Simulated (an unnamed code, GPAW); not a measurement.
# CdIn₂Se₄ with GLLB-SC from a Python script

These are simulated results from GPAW 26.7.0, not measurements. The cell began as a database structure and was relaxed with r2SCAN in plane waves (unnamed code). It may be hypothetical. All runs are without spin polarisation.

The symmetry is P-42m (No. 111, tetragonal); a = 5.835 Å, c = 6.030 Å in the conventional setting, 29.33 Å³ an atom. Cd has 4 Se at 2.66 Å; In has 4 Se at 2.61 Å; Se has 2 In at 2.61 Å and 1 Cd at 2.66 Å.

GLLB-SC is a model potential. Its fundamental gap is the Kohn-Sham gap plus a derivative discontinuity, which the script evaluates at the band edges among the listed k points. Its total energy isn't variational and serves nothing here.

Input script:

```python
import json
from ase import Atoms
from gpaw import GPAW, PW, FermiDirac

atoms = Atoms(['Cd', 'In', 'In', 'Se', 'Se', 'Se', 'Se'],
              cell=[[5.83508523, 0.0, 0.0], [0.0, 5.83508523, 0.0], [0.0, 0.0, 6.02950714]],
              scaled_positions=[[0.0, 0.0, 0.0], [0.5, 0.0, 0.5], [0.0, 0.5, 0.5], [0.728040204, 0.271959796, 0.763934487], [0.271959796, 0.271959796, 0.236065513], [0.271959796, 0.728040204, 0.763934487], [0.728040204, 0.728040204, 0.236065513]],
              pbc=True)
calc = GPAW(mode=PW(400), xc='GLLBSC', kpts={'size': (4, 4, 4), 'gamma': True},
            occupations=FermiDirac(0.02), maxiter=100, legacy_gpaw=True, txt='gpaw.txt')
atoms.calc = calc
res = {'energy': atoms.get_potential_energy(force_consistent=True)}
res['electrons'] = calc.get_number_of_electrons()
res['k'] = calc.get_ibz_k_points().tolist()
res['levels'] = [calc.get_eigenvalues(kpt=i).tolist() for i in range(len(res['k']))]
points = [[0.0, 0.0, 0.0], [0.0, 0.5, 0.0], [0.5, 0.5, 0.0], [0.0, 0.0, 0.5], [0.0, 0.5, 0.5], [0.5, 0.5, 0.5], [-0.130208, -0.130208, 0.0]]
bands = calc.fixed_density(kpts=points, symmetry='off', nbands=round(res['electrons']) // 2 + 6, convergence={'bands': -2}, txt='bands.txt')
res['points'] = [bands.get_eigenvalues(kpt=i).tolist() for i in range(len(points))]
homo, lumo = bands.get_homo_lumo()
potential = calc.hamiltonian.xc.response.calculate_discontinuity_potential(homo, lumo)
res['discontinuity'] = bands.hamiltonian.xc.response.calculate_discontinuity(potential)
json.dump(res, open('results.json', 'w'))
print('free energy (eV):', round(res['energy'], 5))
```

Command: `python run.py`.

The log gpaw.txt, trimmed of paths, versions and times, then the last line on the terminal. An iter line gives the energy in eV and the logarithms of the changes of orbitals (plane waves alone) and density (c: converged):

```
___ ___ ___ _ _ _
 |   |   |_  | | | |

 | | | | | . | | | |

 |__ |  _|___|_____|  26.7.0
 |___|_|

Input parameters:
  kpts: {gamma: True,
         size: (4, 4, 4)}
  maxiter: 100
  mode: {ecut: 400.0,
         name: pw}
  occupations: {fixmagmom: False,
                name: fermi-dirac,
                width: 0.02}
  xc: GLLBSC

System changes: positions, numbers, cell, pbc, initial_charges, initial_magmoms

Initialize ...

species:
  Cd:
    name:    Cadmium
    Z:       48.0
    valence: 12
    core:    36
    charge:  0.0  # [|e|]
    compensation charges:
      type: gauss
      rc: 0.38  # [Å]
      lmax: 2
    cutoffs:
      filter: 2.12  # [Å]
      core: 2.62  # [Å]
    projectors
    | kind |    occ | energy [eV] | rcut [Å] |

    |------|--------|-------------|----------|

    |   5s |  2.000 |      -8.047 |    1.191 |

    |   5p |  0.000 |      -3.235 |    1.228 |

    |   4d | 10.000 |     -14.478 |    1.164 |

    |    s |        |      19.165 |    1.191 |

    |    p |        |      23.976 |    1.228 |

    |    d |        |      12.733 |    1.164 |

    Using partial waves for Cd as LCAO basis

  In:
    name:    Indium
    Z:       49.0
    valence: 13
    core:    36
    charge:  0.0  # [|e|]
    compensation charges:
      type: gauss
      rc: 0.36  # [Å]
      lmax: 2
    cutoffs:
      filter: 2.09  # [Å]
      core: 2.48  # [Å]
    projectors
    | kind |    occ | energy [eV] | rcut [Å] |

    |------|--------|-------------|----------|

    |   5s |  2.000 |      -8.515 |    1.185 |

    |   5p |  1.000 |      -2.998 |    1.244 |

    |   4d | 10.000 |     -19.723 |    1.148 |

    |    s |        |      18.697 |    1.185 |

    |    p |        |      24.213 |    1.244 |

    |    d |        |       7.489 |    1.148 |

    Using partial waves for In as LCAO basis

  Se:
    name:    Selenium
    Z:       34.0
    valence: 6
    core:    28
    charge:  0.0  # [|e|]
    compensation charges:
      type: gauss
      rc: 0.27  # [Å]
      lmax: 2
    cutoffs:
      filter: 1.77  # [Å]
      core: 2.61  # [Å]
    projectors
    | kind |    occ | energy [eV] | rcut [Å] |

    |------|--------|-------------|----------|

    |   4s |  2.000 |     -19.929 |    0.847 |

    |   4p |  4.000 |      -9.440 |    1.005 |

    |    s |        |       7.282 |    0.847 |

    |    p |        |      17.771 |    1.005 |

    |    d |        |       0.000 |    0.847 |

    Using partial waves for Se as LCAO basis

Reference energy: -736137.658613  # eV

Spin-paired calculation

Convergence criteria:
 Maximum [total energy] change in last 3 cyles: 0.0005 eV / valence electron
 Maximum integral of absolute [dens]ity change: 0.0001 electrons / valence electron
 Maximum integral of absolute [eigenst]ate change: 4e-08 eV^2 / valence electron
 Maximum number of scf [iter]ations: 100
 (Square brackets indicate name in SCF output, whereas a 'c' in
 the SCF output indicates the quantity has converged.)

Symmetries present (total): 8

  ( 1  0  0)  ( 1  0  0)  ( 0  1  0)  ( 0  1  0)  ( 0 -1  0)  ( 0 -1  0)
  ( 0  1  0)  ( 0 -1  0)  ( 1  0  0)  (-1  0  0)  ( 1  0  0)  (-1  0  0)
  ( 0  0  1)  ( 0  0 -1)  ( 0  0  1)  ( 0  0 -1)  ( 0  0 -1)  ( 0  0  1)
[... 5 lines left out ...]
64 k-points: 4 x 4 x 4 Monkhorst-Pack grid + [1/8,1/8,1/8]
18 k-points in the irreducible part of the Brillouin zone
       k-points in crystal coordinates                weights
   0:     0.00000000    0.00000000    0.00000000          1/64
   1:     0.00000000    0.00000000    0.25000000          2/64
   2:     0.00000000    0.00000000    0.50000000          1/64
   3:     0.25000000    0.00000000    0.00000000          4/64
   4:     0.25000000    0.00000000    0.25000000          8/64
   5:     0.25000000    0.00000000    0.50000000          4/64
   6:     0.25000000    0.25000000    0.00000000          4/64
   7:     0.25000000    0.25000000    0.25000000          8/64
   8:     0.25000000    0.25000000    0.50000000          4/64
   9:     0.50000000    0.00000000    0.00000000          2/64
          ...
  17:     0.50000000    0.50000000    0.50000000          1/64

Wave functions: Plane wave expansion
  Cutoff energy: 400.000 eV
  Number of coefficients (min, max): 3708, 3772
  Pulay-stress correction: 0.000000 eV/Ang^3 (de/decut=0.000000)
  Using FFTW library
  ScaLapack parameters: grid=1x1, blocksize=None
  Wavefunction extrapolation:
    Improved wavefunction reuse through dual PAW basis

Occupation numbers: Fermi-Dirac:
  width: 0.0200  # eV

Eigensolver
   Davidson(niter=2)

Densities:
  Coarse grid: 27*27*28 grid
  Fine grid: 54*54*56 grid
  Total Charge: 0.000000

Density mixing:
  Method: separate
  Backend: msr1
  Linear mixing parameter: 0.05
  old densities: 10
  Width of damping distribution: 1.1
  Damping of long wavelength oscillations: 20

Hamiltonian:
  XC and Coulomb potentials evaluated on a 54*54*56 grid
  Using the GLLBSC Exchange-Correlation functional
  External potential:
    NoExternalPotential

XC parameters: GLLBSC functional being used consists of
  -----------------------------------------------------------------------
  | Weight | Module     | Description                                   |

  -----------------------------------------------------------------------
  |  1.000 | SCREENING  | GGA_X_PBE_SOL with 2 nearest neighbor stencil |

  |  1.000 | RESPONSE   | eps=0.0500 eV                                 |

  |  1.000 | XC         | GGA_C_PBE_SOL with 2 nearest neighbor stencil |

  -----------------------------------------------------------------------

Total number of cores used: 1

Number of atoms: 7
Number of atomic orbitals: 43
Number of bands in calculation: 42
Number of valence electrons: 62
Bands to converge: occupied

... initialized

Initializing position-dependent things.

Density initialized from atomic densities
Creating initial wave functions:
  42 bands from LCAO basis set

     .-------------.
    /|             |

   / |             |

  /  |  Se         |

 *   |             |

 |   |      Se     |

 | In|        Se   |

 |   .-------------.
 |  / SeIn        /
 | /             /
 |/             /
 Cd------------*
Positions:
   0 Cd     0.000000    0.000000    0.000000    ( 0.0000,  0.0000,  0.0000)
   1 In     2.917543    0.000000    3.014754    ( 0.0000,  0.0000,  0.0000)
   2 In     0.000000    2.917543    3.014754    ( 0.0000,  0.0000,  0.0000)
   3 Se     4.248177    1.586909    4.606148    ( 0.0000,  0.0000,  0.0000)
   4 Se     1.586909    1.586909    1.423359    ( 0.0000,  0.0000,  0.0000)
   5 Se     1.586909    4.248177    4.606148    ( 0.0000,  0.0000,  0.0000)
   6 Se     4.248177    4.248177    1.423359    ( 0.0000,  0.0000,  0.0000)

Unit cell:
           periodic     x           y           z      points  spacing
  1. axis:    yes    5.835085    0.000000    0.000000    27     0.2161
  2. axis:    yes    0.000000    5.835085    0.000000    27     0.2161
  3. axis:    yes    0.000000    0.000000    6.029507    28     0.2153

  Lengths:   5.835085   5.835085   6.029507
  Angles:   90.000000  90.000000  90.000000

Effective grid spacing dv^(1/3) = 0.2159

iter:   1   -30.651157
iter:   2   -28.902573   -1.06  -1.05
iter:   3   -26.761468   -1.74  -1.08
iter:   4   -26.097680   -1.94  -1.41
iter:   5   -26.032075   -2.68  -1.46
iter:   6   -25.882998   -2.95  -1.70
iter:   7   -25.882566   -4.21  -2.03
iter:   8   -25.854805c  -3.31  -2.07
iter:   9   -25.880429c  -4.46  -2.58
iter:  10   -25.879321c  -4.50  -2.87
iter:  11   -25.879725c  -5.61  -3.76
iter:  12   -25.877559c  -5.89  -3.68
iter:  13   -25.875836c  -7.26  -4.22c
iter:  14   -25.875564c  -8.14c -4.84c

Converged after 14 iterations.

Energy contributions relative to reference atoms: (reference = -736137.658613)

Kinetic:       +168.297951
Potential:     -157.342064
External:        +0.000000
XC:             -38.585551
Entropy (-ST):   -0.000000
Local:           +1.754100
SIC:             +0.000000
--------------------------
Free energy:    -25.875564
Extrapolated:   -25.875564

GLLBSC response reference energy: 2.13279 eV (from HOMO)

Showing only first 2 kpts
 Kpt  Band  Eigenvalues  Occupancy
  0    29      2.13285    2.00000
  0    30      2.13285    2.00000
  0    31      3.44320    0.00000
  0    32      4.92681    0.00000

  1    29      1.92220    2.00000
  1    30      1.92220    2.00000
  1    31      4.41723    0.00000
  1    32      5.53667    0.00000

Fermi level: 2.89903

Gap: 1.310 eV
Transition (v -> c):
  (s=0, k=0, n=30, [0.00, 0.00, 0.00]) -> (s=0, k=0, n=31, [0.00, 0.00, 0.00])
No difference between direct/indirect transitions

free energy (eV): -25.87556
```

The gap in the log is over the mesh alone; results.json adds the listed points. GLLB-SC gives a gap of 1.91 eV (1.310 eV Kohn-Sham over the listed points plus 0.597 eV discontinuity). On the same cell, plane-wave PBE (unnamed code, 4×4×4 k points and the special points) gives a gap of 0.94 eV and r2SCAN a gap of 1.35 eV; on shared hosts these took about 19 and 44 core-seconds on the 7-atom cell. Semilocal gaps usually lie below measured ones.

Spin-orbit coupling is left out, which matters wherever the heavy atoms make up the band edges.
